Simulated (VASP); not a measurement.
# MgH2 (P4_2/mnm) in VASP: a series of runs

One crystal, MgH2, is run at these levels: LDA, r2SCAN, TB-mBJ, PBE; tasks: band structure, dielectric tensor, optical spectrum.

All numbers are computed with VASP 6.6.1; they aren't measurements. Logs are shortened: lines on timing, memory, paths and dates and some standing lists are left out, and cuts for length are marked.

**1. The crystal as given**

It takes space group P4_2/mnm (No. 136, tetragonal). Conventional cell: a = 4.473 Å, b = 4.473 Å, c = 3.005 Å, α = 90.00°, β = 90.00°, γ = 90.00°. Mg (site symmetry mmm) has 6 H at 1.93 to 1.95 Å as nearest neighbours. H (site symmetry m2m) has 3 Mg at 1.93 to 1.95 Å as nearest neighbours.

**2. Band structure, LDA**

INCAR reads:

```
SYSTEM = MgH2
ALGO = Fast
EDIFF = 1E-6
ENCUT = 520
GGA = CA
ISIF = 2
ISMEAR = 0
KPAR = 2
LASPH = .TRUE.
LCHARG = .FALSE.
LREAL = .FALSE.
LWAVE = .FALSE.
NELM = 80
PREC = Accurate
SIGMA = 0.03
```

KPOINTS reads:

```
k-points
0
G
  6 6 10
  0 0 0
```

POSCAR reads:

```
MgH2                                    
1.0
    4.4732210778      0.0000000000      0.0000000000
    0.0000000000      4.4732210778      0.0000000000
    0.0000000000      0.0000000000      3.0045388692
  Mg              H             
     2     4
Direct
     0.0000000000000000    0.0000000000000000    0.0000000000000000
     0.5000000000000000    0.5000000000000000    0.5000000000000000
     0.3044202687659876    0.3044202687659876    0.0000000000000000
     0.1955797312340124    0.8044202687659876    0.5000000000000000
     0.6955797312340124    0.6955797312340124    0.0000000000000000
     0.8044202687659876    0.1955797312340124    0.5000000000000000
```

KPOINTS_OPT reads:

```
explicit points
258
Reciprocal
 0.0000000000  0.0000000000  0.0000000000 1
 0.0000000000  0.0263157895  0.0000000000 1
 0.0000000000  0.0526315789  0.0000000000 1
 0.0000000000  0.0789473684  0.0000000000 1
 0.0000000000  0.1052631579  0.0000000000 1
 0.0000000000  0.1315789474  0.0000000000 1
[... 250 lines left out ...]
 0.0000000000  0.0000000000  0.5168254600 1
 0.0000000000  0.0000000000  0.4831745400 1
```

Potentials or basis: VASP PAW LDA potentials, release 64 (Mg, H).

The run is started by

```bash
cat potpaw_LDA.64/Mg/POTCAR potpaw_LDA.64/H/POTCAR > POTCAR
mpirun -np 2 vasp_std > vasp.out
```

OUTCAR:

```text
SYSTEM = MgH2
   EDIFF = 1E-6
   ENCUT = 520
   GGA = CA
   ISIF = 2
   ISMEAR = 0
   LASPH = .TRUE.
   LREAL = .FALSE.
   NELM = 80
   PREC = Accurate

 ion  position               nearest neighbor table
   1  0.000  0.000  0.000-   3 1.93   5 1.93   4 1.95   6 1.95   4 1.95   6 1.95   2 3.50   2 3.50
                             2 3.50   2 3.50   2 3.50   2 3.50   2 3.50   2 3.50
   2  0.500  0.500  0.500-   4 1.93   6 1.93   5 1.95   3 1.95   3 1.95   5 1.95   1 3.50   1 3.50
                             1 3.50   1 3.50   1 3.50   1 3.50   1 3.50   1 3.50
   3  0.304  0.304  0.000-   1 1.93   2 1.95   2 1.95
   4  0.196  0.804  0.500-   2 1.93   1 1.95   1 1.95
   5  0.696  0.696  0.000-   1 1.93   2 1.95   2 1.95
   6  0.804  0.196  0.500-   2 1.93   1 1.95   1 1.95

  LATTYP: Found a simple tetragonal cell.
 ALAT       =     4.4732210778
 C/A-ratio  =     0.6716723401

  Lattice vectors:

 A1 = (   4.4732210778,   0.0000000000,   0.0000000000)
 A2 = (   0.0000000000,   4.4732210778,   0.0000000000)
 A3 = (   0.0000000000,   0.0000000000,   3.0045388692)

Analysis of symmetry for initial positions (statically):
=====================================================================
 Subroutine PRICEL returns:
 Original cell was already a primitive cell.

 Routine SETGRP: Setting up the symmetry group for a
 simple tetragonal supercell.

 Subroutine GETGRP returns: Found 16 space group operations
 (whereof  8 operations were pure point group operations)
 out of a pool of 16 trial point group operations.

The static configuration has the point symmetry D_2h.
 The point group associated with its full space group is D_4h.

Analysis of symmetry for dynamics (positions and initial velocities):
=====================================================================
 Subroutine PRICEL returns:
 Original cell was already a primitive cell.

 Routine SETGRP: Setting up the symmetry group for a
 simple tetragonal supercell.

 Subroutine GETGRP returns: Found 16 space group operations
 (whereof  8 operations were pure point group operations)
 out of a pool of 16 trial point group operations.

The dynamic configuration has the point symmetry D_2h.
 The point group associated with its full space group is D_4h.

 Subroutine INISYM returns: Found 16 space group operations
 (whereof  8 operations are pure point group operations),
 and found     1 'primitive' translations

----------------------------------------------------------------------------------------

                                     Primitive cell

  volume of cell :      60.1199

  direct lattice vectors                    reciprocal lattice vectors
     4.473221078  0.000000000  0.000000000     0.223552555  0.000000000  0.000000000
     0.000000000  4.473221078  0.000000000     0.000000000  0.223552555  0.000000000
     0.000000000  0.000000000  3.004538869     0.000000000  0.000000000  0.332829776

  length of vectors
     4.473221078  4.473221078  3.004538869     0.223552555  0.223552555  0.332829776

  position of ions in fractional coordinates (direct lattice)
     0.000000000  0.000000000  0.000000000
     0.500000000  0.500000000  0.500000000
     0.304420269  0.304420269  0.000000000
     0.195579731  0.804420269  0.500000000
     0.695579731  0.695579731  0.000000000
     0.804420269  0.195579731  0.500000000

  ion indices of the primitive-cell ions
   primitive index   ion index
                 1           1
                 2           2
                 3           3
                 4           4
                 5           5
                 6           6

----------------------------------------------------------------------------------------

 KPOINTS: k-points

Automatic generation of k-mesh.
 Grid dimensions read from file:
 generate k-points for:    6    6   10

 Generating k-lattice:

  Cartesian coordinates                     Fractional coordinates (reciprocal lattice)
     0.037258759  0.000000000  0.000000000     0.166666667  0.000000000  0.000000000
     0.000000000  0.037258759  0.000000000     0.000000000  0.166666667  0.000000000
     0.000000000  0.000000000  0.033282978     0.000000000  0.000000000  0.100000000

  Length of vectors
     0.037258759  0.037258759  0.033282978

  Shift w.r.t. Gamma in fractional coordinates (k-lattice)
     0.000000000  0.000000000  0.000000000

 Subroutine IBZKPT returns following result:
 ===========================================

 Found     60 irreducible k-points:

 Following reciprocal coordinates:
            Coordinates               Weight
  0.000000  0.000000  0.000000      1.000000
  0.166667  0.000000  0.000000      4.000000
  0.333333  0.000000  0.000000      4.000000
  0.500000  0.000000  0.000000      2.000000
  0.166667  0.166667  0.000000      4.000000
  0.333333  0.166667  0.000000      8.000000
[... 16 lines left out ...]
  0.333333  0.000000  0.200000      8.000000
  0.500000  0.000000  0.200000      4.000000
 [... further k-points ...]
   k-points           NKPTS =     60   k-points in BZ     NKDIM =     60   number of bands    NBANDS=      8
   number of dos      NEDOS =    301   number of ions     NIONS =      6
   total plane-waves  NPLWV =  31104
   dimension x,y,z NGX =    36 NGY =   36 NGZ =   24
   dimension x,y,z NGXF=    72 NGYF=   72 NGZF=   48
   ions per type =               2   4
   NGX,Y,Z   is equivalent  to a cutoff of  13.38, 13.38, 13.28 a.u.
   NGXF,Y,Z  is equivalent  to a cutoff of  26.76, 26.76, 26.56 a.u.
 SYSTEM =  MgH2
   PREC   = accura    normal or accurate (medium, high low for compatibility)
   ISTART =      0    job   : 0-new  1-cont  2-samecut
   ICHARG =      2    charge: 1-file 2-atom 10-const
   ISPIN  =      1    spin polarized calculation?
   LNONCOLLINEAR =      F non collinear calculations
   LSORBIT =      F    spin-orbit coupling
   LASPH  =      T    aspherical Exc in radial PAW
   ENCUT  =  520.0 eV  38.22 Ry    6.18 a.u.   8.32  8.32  5.59*2*pi/ulx,y,z
   NELM   =     80;   NELMIN=  2; NELMDL= -5     # of ELM steps
   EDIFF  = 0.1E-05   stopping-criterion for ELM
   LREAL  =      F    real-space projection
   EDIFFG = 0.1E-04   stopping-criterion for IOM
   NSW    =      0    number of steps for IOM
   IBRION =     -1    ionic relax: 0-MD 1-quasi-New 2-CG
   NFREE  =      0    steps in history (QN), initial steepest desc. (CG)
   ISIF   =      2    stress and relaxation
   ISYM   =      2    0-nonsym 1-usesym 2-fastsym
   POTIM  = 0.5000    time-step for ionic-motion
   TEBEG  =    0.0;   TEEND  =   0.0 temperature during run
   PSTRESS=    0.0 pullay stress
   NELECT =       8.0000    total number of electrons
   NUPDOWN=      -1.0000    fix difference up-down
   EMIN   =  10.00;   EMAX   =-10.00  energy-range for DOS
   EFERMI =   0.00;   METHOD = LEGACY
   ISMEAR =     0;   SIGMA  =   0.03  broadening in eV -4-tet -1-fermi 0-gaus
   EFERMI_NEDOS =   21; number of points for ismear=-14 and -15
   IALGO  =     68    algorithm
   IMIX   =      4    mixing-type and parameters
     AMIX     =   0.40;   BMIX     =  1.00
     AMIX_MAG =   1.60;   BMIX_MAG =  1.00
  volume/ion in A,a.u.               =      10.02        67.62
  Fermi-wavevector in a.u.,A,eV,Ry     =   0.835793  1.579419  9.504345  0.698550
  Thomas-Fermi vector in A             =   1.949410
   LORBIT       =      0    0 simple, 1 ext, 2 COOP (PROOUT), +10 PAW based schemes
   GGA     = CA    functional components
   LHFCALC =     F    Hartree Fock is set to
   AEXX    =    0.0000 exact exchange contribution
   IVDW    =     0    specifies the selected vdW correction
   LEPSILON=     F    determine dielectric tensor
   LRPA    =     F    only Hartree local field effects (RPA)
 non-spin polarized calculation
 RMM-DIIS sequential band-by-band and
 Gauss-broadening in eV      SIGMA  =   0.03
  energy-cutoff  :      520.00
  volume of cell :       60.12
 maximum number of plane-waves:      1647
 NGX is ok and might be reduce to    36
   NGX = 17   NGY = 17   NGZ = 11

 number of electron       8.0000002 magnetization

 Free energy of the ion-electron system (eV)
  ---------------------------------------------------
  ext. energy  EPLUGINS =         0.00000000
  ---------------------------------------------------
  free energy    TOTEN  =       -18.88222427 eV

  energy without entropy =      -18.88222427  energy(sigma->0) =      -18.88222427

 E-fermi :  -0.4058     XC(G=0):  -8.8410

 val. band max:       -0.5315862872   @ k =   0.1667   0.1667   0.1000
 cond. band min:       2.9105179611   @ k =   0.3333   0.3333   0.5000
 fundamental gap:      3.4421042483
 Fermi energy:        -0.4058441971

 k-point     1 :       0.0000    0.0000    0.0000
  band No.  band energies     occupation
      1      -7.2590      2.00000
      2      -2.0699      2.00000
      3      -2.0699      2.00000
      4      -1.0224      2.00000
      5       3.8183      0.00000
      6       4.3164      0.00000
      7       8.4340      0.00000
      8       8.4340      0.00000

 k-point     2 :       0.1667    0.0000    0.0000
  band No.  band energies     occupation
      1      -7.0700      2.00000
      2      -3.0113      2.00000
      3      -1.9409      2.00000
      4      -0.6416      2.00000
      5       3.9594      0.00000
      6       4.7854      0.00000
      7       7.1681      0.00000
      8       8.9046      0.00000

 k-point     3 :       0.3333    0.0000    0.0000
  band No.  band energies     occupation
      1      -6.5090      2.00000
      2      -4.3868      2.00000
      3      -1.5780      2.00000
      4      -0.6460      2.00000
      5       3.9375      0.00000
      6       5.6354      0.00000
      7       6.7793      0.00000
      8       9.8639      0.00000
[... 210 lines left out ...]
 k-point    23 :       0.3333    0.0000    0.2000
  band No.  band energies     occupation
      1      -5.9208      2.00000
      2      -3.8695      2.00000
      3      -1.2677      2.00000
      4      -0.6553      2.00000
      5       4.5587      0.00000
      6       5.8659      0.00000
      7       6.2792      0.00000
      8       7.0990      0.00000

 k-point    24 :       0.5000    0.0000    0.2000
  band No.  band energies     occupation
      1      -5.0344      2.00000
      2      -5.0344      2.00000
      3      -0.8994      2.00000
      4      -0.8994      2.00000
      5       4.9387      0.00000
      6       4.9387      0.00000
      7       6.9884      0.00000
      8       6.9884      0.00000

 [... further k-points ...]

------------------------ aborting loop because EDIFF is reached ----------------------------------------

  FORCE on cell =-STRESS in cart. coord.  units (eV):
  Direction    XX          YY          ZZ          XY          YZ          ZX
  --------------------------------------------------------------------------------------
  -------------------------------------------------------------------------------------
  Total       -0.7219742     -0.7219742     -0.9367676      0.0000000      0.0000000      0.0000000
  in kB      -19.2403827    -19.2403827    -24.9645595      0.0000000      0.0000000      0.0000000
  external PRESSURE =     -21.1484416 kB  Pullay stress =       0.0000000 kB

 VOLUME and BASIS-vectors are now :
 -----------------------------------------------------------------------------
  energy-cutoff  :      520.00
  volume of cell :       60.12
      direct lattice vectors                 reciprocal lattice vectors
     4.473221078  0.000000000  0.000000000     0.223552555  0.000000000  0.000000000
     0.000000000  4.473221078  0.000000000     0.000000000  0.223552555  0.000000000
     0.000000000  0.000000000  3.004538869     0.000000000  0.000000000  0.332829776

 POSITION                                       TOTAL-FORCE (eV/Angst)
 -----------------------------------------------------------------------------------
      0.00000      0.00000      0.00000         0.000000      0.000000      0.000000
      2.23661      2.23661      1.50227         0.000000      0.000000      0.000000
      1.36174      1.36174      0.00000         0.002872      0.002872     -0.000000
      0.87487      3.59835      1.50227        -0.002872      0.002872     -0.000000
      3.11148      3.11148      0.00000        -0.002872     -0.002872      0.000000
      3.59835      0.87487      1.50227         0.002872     -0.002872      0.000000
 -----------------------------------------------------------------------------------
    total drift:                                0.000000      0.000000      0.000000

  FREE ENERGIE OF THE ION-ELECTRON SYSTEM (eV)
  ---------------------------------------------------
  free  energy   TOTEN  =       -18.8822242666 eV

  energy  without entropy=      -18.8822242666  energy(sigma->0) =      -18.88222427
```

Run time: 14 s. Hardware: 2 MPI ranks of Intel Xeon 6975P-C (Granite Rapids), shared host; peak memory 0.18 GiB.

What came out:

| Property | Result |
| --- | --- |
| Free energy | -18.8822 eV |
| Pressure | -2.1 GPa |
| Largest force | 0.004 eV/Å |
| Band gap on the k mesh | 3.44 eV, indirect (least direct gap 4.28 eV) |
| Band gap along the path | 3.35 eV, indirect (least direct gap 4.27 eV) |

Forces on the atoms (eV/Å):
```
Mg   0.000  0.000  0.000
Mg   0.000  0.000  0.000
H    0.003  0.003  0.000
H   -0.003  0.003  0.000
H   -0.003 -0.003  0.000
H    0.003 -0.003  0.000
```

Levels at the corners of the path, in eV from the valence-band top:
| point | band 2 | band 3 | band 4 | band 5 | band 6 | band 7 |
| --- | --- | --- | --- | --- | --- | --- |
| Γ | -1.54 | -1.54 | -0.49 | 4.35 | 4.85 | 8.96 |
| X | -5.07 | -0.54 | -0.54 | 5.03 | 5.03 | 9.92 |
| X | -5.07 | -0.54 | -0.54 | 5.03 | 5.03 | 9.92 |
| M | -3.95 | -2.93 | -2.93 | 8.95 | 8.95 | 9.14 |
| M | -3.95 | -2.93 | -2.93 | 8.95 | 8.95 | 9.14 |
| Γ | -1.54 | -1.54 | -0.49 | 4.35 | 4.85 | 8.96 |
| Γ | -1.54 | -1.54 | -0.49 | 4.35 | 4.85 | 8.96 |
| Z | -3.23 | -0.09 | -0.09 | 6.05 | 6.05 | 6.48 |
| Z | -3.23 | -0.09 | -0.09 | 6.05 | 6.05 | 6.48 |
| R | -2.42 | -1.21 | -1.21 | 4.92 | 4.92 | 6.56 |
| R | -2.42 | -1.21 | -1.21 | 4.92 | 4.92 | 6.56 |
| A | -1.99 | -1.04 | -1.04 | 3.51 | 3.51 | 3.79 |
| A | -1.99 | -1.04 | -1.04 | 3.51 | 3.51 | 3.79 |
| Z | -3.23 | -0.09 | -0.09 | 6.05 | 6.05 | 6.48 |
| X | -5.07 | -0.54 | -0.54 | 5.03 | 5.03 | 9.92 |
| R | -2.42 | -1.21 | -1.21 | 4.92 | 4.92 | 6.56 |
| M | -3.95 | -2.93 | -2.93 | 8.95 | 8.95 | 9.14 |
| A | -1.99 | -1.04 | -1.04 | 3.51 | 3.51 | 3.79 |

Caveat: the mesh misses the band edges, which the band path finds closer together.

**3. Band structure, r2SCAN**

INCAR reads:

```
SYSTEM = MgH2
ALGO = Normal
EDIFF = 1E-6
ENCUT = 520
ISIF = 2
ISMEAR = 0
KPAR = 2
LASPH = .TRUE.
LCHARG = .FALSE.
LMIXTAU = .TRUE.
LREAL = .FALSE.
LWAVE = .FALSE.
METAGGA = R2SCAN
NELM = 80
PREC = Accurate
SIGMA = 0.03
```

KPOINTS is that of step 2.

POSCAR is that of step 2.

KPOINTS_OPT is that of step 2.

Potentials or basis: VASP PAW PBE potentials, release 64 (Mg, H).

The run is started by

```bash
cat potpaw_PBE.64/Mg/POTCAR potpaw_PBE.64/H/POTCAR > POTCAR
mpirun -np 2 vasp_std > vasp.out
```

Wall time 53 s (2 MPI ranks of Intel Xeon 6975P-C (Granite Rapids), shared host); peak memory 0.19 GiB.

Results (log left out):

```
Free energy             : -23.7264 eV
Pressure                : -0.4 GPa
Largest force           : 0.015 eV/Å
Band gap on the k mesh  : 4.43 eV, indirect (least direct gap 5.25 eV)
Band gap along the path : 4.33 eV, indirect (least direct gap 5.25 eV)
```

Forces on the atoms (eV/Å):
```
Mg   0.000  0.000  0.000
Mg   0.000  0.000  0.000
H    0.011  0.011  0.000
H   -0.011  0.011  0.000
H   -0.011 -0.011  0.000
H    0.011 -0.011  0.000
```

Stress tensor (GPa, compression positive):
```
-0.18  0.00  0.00
 0.00 -0.18  0.00
 0.00  0.00 -0.77
```

Levels at the corners of the path, in eV from the valence-band top:
| point | band 2 | band 3 | band 4 | band 5 | band 6 | band 7 |
| --- | --- | --- | --- | --- | --- | --- |
| Γ | -1.48 | -1.48 | -0.40 | 5.23 | 5.73 | 10.02 |
| X | -4.94 | -0.52 | -0.52 | 6.00 | 6.00 | 10.91 |
| X | -4.94 | -0.52 | -0.52 | 6.00 | 6.00 | 10.91 |
| M | -3.81 | -2.80 | -2.80 | 9.85 | 9.85 | 9.95 |
| M | -3.81 | -2.80 | -2.80 | 9.85 | 9.85 | 9.95 |
| Γ | -1.48 | -1.48 | -0.40 | 5.23 | 5.73 | 10.02 |
| Γ | -1.48 | -1.48 | -0.40 | 5.23 | 5.73 | 10.02 |
| Z | -3.13 | -0.13 | -0.13 | 7.13 | 7.13 | 7.52 |
| Z | -3.13 | -0.13 | -0.13 | 7.13 | 7.13 | 7.52 |
| R | -2.38 | -1.11 | -1.11 | 5.79 | 5.79 | 7.49 |
| R | -2.38 | -1.11 | -1.11 | 5.79 | 5.79 | 7.49 |
| A | -1.98 | -1.02 | -1.02 | 4.53 | 4.53 | 4.69 |
| A | -1.98 | -1.02 | -1.02 | 4.53 | 4.53 | 4.69 |
| Z | -3.13 | -0.13 | -0.13 | 7.13 | 7.13 | 7.52 |
| X | -4.94 | -0.52 | -0.52 | 6.00 | 6.00 | 10.91 |
| R | -2.38 | -1.11 | -1.11 | 5.79 | 5.79 | 7.49 |
| M | -3.81 | -2.80 | -2.80 | 9.85 | 9.85 | 9.95 |
| A | -1.98 | -1.02 | -1.02 | 4.53 | 4.53 | 4.69 |

Caveat: the PAW data sets were made with another functional, which shifts forces and pressure a little; the mesh misses the band edges, which the band path finds closer together. r2SCAN opens gaps a little over a GGA but as a rule still falls short of measured ones.

(Continued in part 2 of 3.)
